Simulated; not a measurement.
## AgO: no result

AgO is taken in the coordinates of a database entry, unrelaxed (space group C2/c), 4 atoms in the cell. Forces or pressure are large there, so the entry is far from the computed equilibrium and may be faulty or of a sample under other conditions. Source: COD entry 2310065; the sample's temperature and pressure aren't taken into account, and it need not be the stable phase.

Theory: DFT, PBE, PAW, plane waves, scalar-relativistic.

```yaml
crystal:
  lattice:
    - [2.895, -1.75, 0.0]
    - [2.895, 1.75, 0.0]
    - [-1.65689, 0.0, 5.25498]
  atoms:
    - { symbol: Ag, position: [0.0, 0.5, 0.0] }
    - { symbol: Ag, position: [0.5, 0.0, 0.5] }
    - { symbol: O, position: [0.965, 0.035, 0.25] }
    - { symbol: O, position: [0.035, 0.965, 0.75] }
hamiltonian:
  xc: pbe
  pseudopotentials: { kind: paw }
basis:
  ecutwfc: 420
kpoints:
  mp_grid: { grid: [8, 8, 5] }
scf:
  occupations: { method: fermi_dirac, width: 0.05 }
  lower_state_search: "off"
  algorithm: density_mixing
  max_iter: 60
  mixing: { algorithm: anderson, ndim: 1, beta: 0.7, preconditioner: none }
output:
  forces: true
  stress: true
```

The starting density is a sum of atomic densities corrected by a trained network, so it is already close to self-consistency.

Time: 34 s on 2 threads of Intel(R) Xeon(R) 6975P-C, on a shared host, peak memory 0.4 GiB.

```
SCF iter   1: F=—  HF=-16310.555550 eV  |F-HF|=—  |Δ(HF+E_count)|=         —  Δρ=7.28e-3  dr2=9.43e-3  ethr=1.77e-3  ⟨swp⟩=5.3  Hψ=9183  notcnv=0
SCF iter   2: F=—  HF=-16310.556170 eV  |F-HF|=—  |Δ(HF+E_count)|=   6.20e-4  Δρ=2.29e-3  dr2=1.65e-3  ethr=1.89e-5  ⟨swp⟩=2.0  Hψ=5330  notcnv=0
SCF iter   3: F=—  HF=-16310.556100 eV  |F-HF|=—  |Δ(HF+E_count)|=   7.04e-5  Δρ=1.76e-3  dr2=1.30e-3  ethr=3.29e-6  ⟨swp⟩=2.0  Hψ=4913  notcnv=0
SCF iter   4: F=—  HF=-16310.556218 eV  |F-HF|=—  |Δ(HF+E_count)|=   1.19e-4  Δρ=2.13e-3  dr2=2.03e-3  ethr=2.60e-6  ⟨swp⟩=2.0  Hψ=4422  notcnv=0
SCF iter   5: F=—  HF=-16310.557157 eV  |F-HF|=—  |Δ(HF+E_count)|=   9.38e-4  Δρ=3.68e-3  dr2=6.67e-3  ethr=2.60e-6  ⟨swp⟩=2.2  Hψ=4656  notcnv=0
SCF iter   6: F=—  HF=-16310.561751 eV  |F-HF|=—  |Δ(HF+E_count)|=   4.59e-3  Δρ=7.51e-3  dr2=2.87e-2  ethr=2.60e-6  ⟨swp⟩=3.0  Hψ=5892  notcnv=0
SCF iter   7: F=—  HF=-16310.582987 eV  |F-HF|=—  |Δ(HF+E_count)|=   2.12e-2  Δρ=1.59e-2  dr2=1.30e-1  ethr=2.60e-6  ⟨swp⟩=3.0  Hψ=6832  notcnv=0
[... 46 iterations left out ...]
SCF iter  54: F=—  HF=-16846.883718 eV  |F-HF|=—  |Δ(HF+E_count)|=    1.69e2  Δρ=1.72e0  dr2=1.67e3  ethr=2.60e-6  ⟨swp⟩=17.2  Hψ=37974  notcnv=0  defer=93
SCF iter  55: F=—  HF=-17015.472433 eV  |F-HF|=—  |Δ(HF+E_count)|=    1.69e2  Δρ=1.72e0  dr2=1.67e3  ethr=2.60e-6  ⟨swp⟩=18.4  Hψ=35543  notcnv=0  defer=62
SCF iter  56: F=—  HF=-16846.884021 eV  |F-HF|=—  |Δ(HF+E_count)|=    1.69e2  Δρ=1.72e0  dr2=1.67e3  ethr=2.60e-6  ⟨swp⟩=17.1  Hψ=37716  notcnv=0  defer=85
SCF iter  57: F=—  HF=-17015.474462 eV  |F-HF|=—  |Δ(HF+E_count)|=    1.69e2  Δρ=1.72e0  dr2=1.67e3  ethr=2.60e-6  ⟨swp⟩=18.8  Hψ=35215  notcnv=0  defer=50
SCF iter  58: F=—  HF=-16846.886674 eV  |F-HF|=—  |Δ(HF+E_count)|=    1.69e2  Δρ=1.72e0  dr2=1.67e3  ethr=2.60e-6  ⟨swp⟩=12.6  Hψ=61693  notcnv=0
SCF iter  59: F=—  HF=-17015.478209 eV  |F-HF|=—  |Δ(HF+E_count)|=    1.69e2  Δρ=1.72e0  dr2=1.67e3  ethr=2.60e-6  ⟨swp⟩=2.2  Hψ=41635  notcnv=0
SCF iter  60: F=—  HF=-16846.884466 eV  |F-HF|=—  |Δ(HF+E_count)|=    1.69e2  Δρ=1.72e0  dr2=1.67e3  ethr=2.60e-6  ⟨swp⟩=12.8  Hψ=61967  notcnv=0
did not converge after 60 iterations: dr2 = 1.67e3 (threshold 1.00e-7), under the density mixer `anderson` [...]
```

Task: Diagnose the failure and say what to change.

Result: The run falls into a cycle of 2 steps and the residual stays around 2e+03 eV: the energy estimate swings by 170 eV, as each step overshoots and the next one undoes it. The setting at fault is “linear mixing, β 0.7, no preconditioner”: with the default settings (MSR1 mixing, preconditioner Kerker) the same cell converges in 7 iterations, with no gap on the k-mesh. This is charge sloshing: the cell is metallic, its longest edge is 5.5 Å, and without a preconditioner the long-wavelength part of the density residual is amplified at each step. A smaller β wasn't tried. Changes that cure it: a switch to direct minimisation allowed after 20 iterations, with a limit of 100 (28 iterations); Kerker preconditioner added (12 iterations); mixing history raised to 8 (7 iterations). No help: iteration limit raised to 200 (cycles, last residual 2e+03 eV).
